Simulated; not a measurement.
# Fe: the effect of target pressure

The system is Fe.

```xyz
1
Lattice="-1.4430 1.4430 1.4430 1.4430 -1.4430 1.4430 1.4430 1.4430 -1.4430" Properties=species:S:1:pos:R:3 pbc="T T T"
Fe    0.0000    0.0000    0.0000
```

Alike in all runs:

```yaml
Program: an electronic-structure code
Task: relaxation of cell and atoms
Functional: PBE
Potentials_or_basis: built-in PAW
Cutoff: "420 eV (not typed: the program's choice for these potentials)"
k_mesh: 13 × 13 × 13
Occupations: fermi-dirac, width 0.05 eV
Spin: collinear spin, ferromagnetic start
Starting_moments: "[3.0] μB"
```

Each run relaxes the cell or the atoms first.

```tsv
target pressure	relaxed volume (Å³/atom)	moment (μB)
0 GPa	11.31	2.12
2 GPa	11.20	2.10
5 GPa	11.04	2.09
10 GPa	10.82	2.06
20 GPa	?	?
30 GPa	10.11	1.99
```

Problem. What does the run with target pressure 20 GPa give?

Solution. Relaxed volume 10.42 Å³/atom; moment 2.01 μB.

Worked out: In Murnaghan's law V^(-B') rises as a straight line in P. The other rows fit best with B' = 5.0, V0 = 11.31 Å³/atom and B0 = 200 GPa, which gives 10.43 Å³/atom at 20 GPa, against the run's 10.42. A parabola through the other rows of the moment, of slope -0.00352 μB per GPa there, gives 2.02 μB, against the run's 2.01.

Caveats: the plane-wave basis is chosen anew once the cell has moved, so the energies of steps on either side of that aren't comparable; the volume moved by over 15 % (some runs).

Timing: 6 timed runs behind this (PBE cell relaxation) needed 3.1 to 3.9 s of wall time each (median 3.4 s), on 2 threads of AMD EPYC 9R45 (Zen 5). Launch command: `dft run input.yaml --threads 2 --pin off --max-ram 5632MiB --backend cpu --events-out ev --progress --plain --runs-dir out`. The hosts were shared, so the times are rough. The program was a development build.
